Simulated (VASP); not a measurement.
GaAs, 4 atoms in the cell. It takes space group P6_3mc (No. 186, hexagonal). Conventional cell: a = 3.994 Å, b = 3.994 Å, c = 6.586 Å, α = 90.00°, β = 90.00°, γ = 120.00°. As (site symmetry 3m) is surrounded by 4 Ga at 2.45 to 2.46 Å. Ga (site symmetry 3m) has 4 As at 2.45 to 2.46 Å as nearest neighbours. Measurements of this composition are mostly on another form, of space group No. 216.

* Program: VASP 6.6.1
* Task: relaxation of cell and atoms
* Functional: BEEF-vdW
* Potentials or basis: VASP PAW PBE potentials, release 64 (As, Ga_d)
* Cutoff: 600 eV
* k mesh: 8 × 8 × 4
* Occupations: fermi-dirac, width 0.05 eV
* Spin: no spin polarisation
* Further INCAR settings: ALGO = Normal; EDIFF = 1e-06; IBRION = 2; EDIFFG = -0.01; NSW = 60; ISIF = 3

Potentials or basis: VASP PAW PBE potentials, release 64 (As, Ga_d).

The run is started by

```sh
$ cat potpaw_PBE.64/As/POTCAR potpaw_PBE.64/Ga_d/POTCAR > POTCAR
$ mpirun -np 1 vasp_std > vasp.out
```

Hardware: 1 thread of Intel(R) Xeon(R) Platinum 8559C (Emerald Rapids) (shared host).

**Question.** How long does it take, and how much memory?

**Answer.** Run time: 6.4 min on 1 thread of Intel(R) Xeon(R) Platinum 8559C (Emerald Rapids), on a shared host, peak memory 0.55 GiB. Counts: scf iterations 32, k points 30, ion steps 3.
